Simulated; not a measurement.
Input and command of a calculation (plane waves; scalar-relativistic PAW potentials unless the input names others):

```yaml
crystal:
  lattice:
    - [0.0, 3.7801119326, 3.7801119326]
    - [3.7801119326, 0.0, 3.7801119326]
    - [3.7801119326, 3.7801119326, 0.0]
  atoms:
    - { symbol: Na, position: [0.25, 0.25, 0.25] }
    - { symbol: Na, position: [0.75, 0.75, 0.75] }
    - { symbol: Na, position: [0.5, 0.5, 0.5] }
    - { symbol: Bi, position: [0.0, 0.0, 0.0] }
basis:
  ecutwfc: 420
kpoints:
  mp_grid: { grid: [10, 10, 10] }
hamiltonian:
  xc: pbe
scf:
  occupations: { method: fermi_dirac, width: 0.3 }
  n_extra_bands: 0
  max_iter: 50
output:
  forces: true
  eigenvalues: true
  stress: true
```

```bash
dft run input.yaml --threads 1 --pin off --max-ram 1331MiB --backend cpu --events-out ev --progress --plain --runs-dir out
```

Task: What is wrong with this input?

Result: The program refuses it, because of too few bands (scf.n_extra_bands: not typed → 0). Also changed, but not at fault: scf.occupations: {"method": "gaussian", "width": 0.1} → {"method": "fermi_dirac", "width": 0.3}. With the sound run's settings it is accepted.

Abridged log:
```
Error: inconsistent input (scf.n_extra_bands, scf.occupations.method): n_bands = 21 leaves no empty band above the 21 bands per channel that the deck's 42 electrons occupy, and the occupations search for the Fermi level (a smearing at a finite width, or tetrahedra): a level found among occupied bands alone can fill a metal as an insulator; raise scf.n_extra_bands until at least 22 bands are solved (omitted, it auto-derives to 29) (see scf.n_extra_bands in the input reference)
```